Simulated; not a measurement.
ZnS with Cs replacing Zn: field gradients at two levels of theory

Cell: a supercell of ZnS (space group P6_3mc) built from a structure deposited in the COD, with the ions relaxed around the defect (PBE).

Space group P3m1 (No. 156); a = 7.6454, c = 12.5200 Å, γ = 120.00°.

```
site  Wyckoff  site symmetry       x       y       z
 Zn1       3d            .m.  0.8336  0.6672  0.9883
 Zn3       1b            3m.  0.3333  0.6667  0.0002
 Zn5       3d            .m.  0.8263  0.6526  0.5097
 Zn7       1b            3m.  0.3333  0.6667  0.4892
  Cs       1a            3m.  0.0000  0.0000  0.3067
Zn10       3d            .m.  0.9882  0.4941  0.2348
Zn13       3d            .m.  0.1675  0.8325  0.7448
Zn16       1c            3m.  0.6667  0.3333  0.7599
 S17       3d            .m.  0.8236  0.6471  0.1673
 S19       1b            3m.  0.3333  0.6667  0.1866
 S21       3d            .m.  0.8262  0.6524  0.6962
 S23       1b            3m.  0.3333  0.6667  0.6769
 S25       1a            3m.  0.0000  0.0000  0.5379
 S26       3d            .m.  0.9953  0.4976  0.4298
 S29       3d            .m.  0.1689  0.8311  0.9308
 S32       1c            3m.  0.6667  0.3333  0.9370
```

One atom of each set is listed.

First run. The numbers come from a DFT calculation (PBE, plane waves and PAW, scalar-relativistic, 420 eV cutoff, Γ-centred 3×3×2 k-points, Fermi–Dirac smearing 0.01 eV, cell charge -1).

| site | V_zz (10²¹ V/m²) | η |
| --- | --- | --- |
| Zn1 | -1.74 | 0.83 |
| Zn5 | -3.09 | 0.08 |
| Cs | -22.6 | 0.00 |
| Zn10 | 4.93 | 0.31 |
| Zn13 | 1.14 | 0.51 |
| Zn16 | -1.92 | 0.00 |
| S17 | -12.38 | 0.02 |
| S19 | 0.59 | 0.00 |
| S21 | -2.79 | 0.27 |
| S23 | 0.27 | 0.00 |
| S25 | -12.79 | 0.00 |
| S26 | -1.05 | 0.51 |
| S29 | 0.68 | 0.16 |
| S32 | -2.60 | 0.00 |

Second run. The same atoms and settings, except that the functional is r2SCAN and the cutoff is 500 eV.

**Question.** Given the first result, estimate the second.

**Answer.** 

```tsv
site	V_zz	η	change of V_zz
Zn1	-1.77	0.81	-0.03
Zn5	-3.18	0.09	-0.09
Cs	-24.1	0.00	-1.46
Zn10	5.01	0.31	+0.08
Zn13	1.17	0.55	+0.03
Zn16	-1.86	0.00	+0.06
S17	-12.03	0.01	+0.35
S19	0.55	0.00	-0.04
S21	-2.94	0.22	-0.15
S23	0.23	0.00	-0.04
S25	-12.86	0.00	-0.07
S26	-1.05	0.30	0.00
S29	0.67	0.11	-0.01
S32	-2.56	0.00	+0.04
```

The largest change of V_zz is on Cs, from -22.6 to -24.1. In per cent, |V_zz| changes by -3 to +3 on Zn, +6 on Cs, -7 to +5 on S (all sites that start above 0.5). Where |V_zz| stays above 0.1, η moves most on S26, from 0.51 to 0.30. The table leaves out 2 of the 16 sites, with |V_zz| up to 1.03; their tensors move by 0.02 at most along any direction. The statements above cover all sites.

The defect repeats with the cell of 32 atoms, so it feels its images: sites between two images don't show the values beside a lone defect, and zeros or small values of η there can come from the images' arrangement. S and Zn carry a gradient in the pure host already, so the values there aren't the defect's effect alone. The relaxation keeps the site symmetry 3m of the start, so the impurity can move only along its axis; a start off the site could end lower. A uniform background compensates the cell's charge. Without spin–orbit coupling (the program notes it for Cs) the gradients can shift by some per cent, and by up to a factor of two, as the program warns.
For the first run: The cell keeps the host's lattice, where the PBE pressure is 5 GPa (in a charged cell this depends on the convention for the mean potential).
For the second run: With these PAW files V_zz is typically within 2 to 3 % of all-electron values, but misses above 10 % occur on Zn.

Cost: of two timed runs behind this (inputs of 32 atoms), the shorter took 4 min of wall time and the longer 10 min, on one thread of Arm Neoverse V2. Launch command: `dft run input.yaml --threads 1 --pin off --max-ram 3072MiB --backend cpu --events-out ev --progress --plain --runs-dir out`. The machines were shared, so the times are rough. The program was a development build.
